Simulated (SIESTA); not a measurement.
**MnPd under changes of volume**

One of the cells (14.837 Å³/atom); the others are scaled copies at fixed shape and fractional positions:

```
CELL_PARAMETERS angstrom
2.87700 0.00000 0.00000
0.00000 2.87700 0.00000
0.00000 0.00000 3.58500
ATOMIC_POSITIONS crystal
Pd 0.50000 0.50000 0.50000
Mn 0.00000 0.00000 0.00000
```

```yaml
Program: SIESTA 5.4.2
Functional: PBEsol
Potentials_or_basis: PseudoDojo 0.4 standard (PBEsol files)
Basis: DZP (energy shift 0.003 Ry; two zetas on semicore shells)
Grid_cutoff: 800 Ry
Energy_shift: 0.003 Ry
k_mesh: 7 × 7 × 6
Occupations: fermi-dirac, width 0.05 eV
Spin: collinear spin, ferromagnetic start
Starting_moments: "[0.0, 4.0] μB"
```

| volume (Å³/atom) | energy over the lowest point (meV/atom) | pressure (GPa) | moment (μB per cell) |
| --- | --- | --- | --- |
| 13.947 | 10.80 | 6.7 | 4.39 |
| 14.243 | 2.01 | 2.8 | 4.39 |
| 14.540 | 0.00 | -0.6 | 4.39 |
| 14.837 | 4.03 | -3.7 | 4.39 |
| 15.133 | 13.52 | -6.4 | 4.40 |
| 15.430 | ? | ? | ? |
| 15.727 | 45.76 | -10.7 | 4.42 |

Question: What does the run at 15.430 Å³/atom give?

Answer: Energy over the lowest point 27.61 meV/atom; pressure -8.7 GPa; moment 4.40 μB per cell.

Worked out: A Birch-Murnaghan fit of order 3 (a polynomial in V^(-2/3)) to the other rows has its minimum at 14.48 Å³/atom with B0 = V·E''(V) = 163 GPa and B' = 5.3 at fixed shape and positions, which overstates the stiffness. It gives 27.56 meV/atom at 15.430 Å³/atom, against the run's 27.61, and -dE/dV = -8.8 GPa, against -8.7. A parabola through the other rows of the moment, of slope 0.0356 μB per Å³/atom there, gives 4.41 μB, against the run's 4.40.

Energies are extrapolated to zero smearing.

Caveats: short orbitals over semicore shells can move pressures by several GPa; the basis of atomic orbitals isn't converged, which shifts pressures, moduli and gaps.

Time and hardware: 7 timed runs behind this (PBEsol single point; inputs of 2 atoms) took 74 to 88 s of wall time each (median 79 s), on one thread of Intel Xeon 6975P-C (Granite Rapids). Launch command of the longest: `siesta < MnPd.fdf > MnPd.out 2>&1`. The hosts were shared with other jobs, which can slow a run.
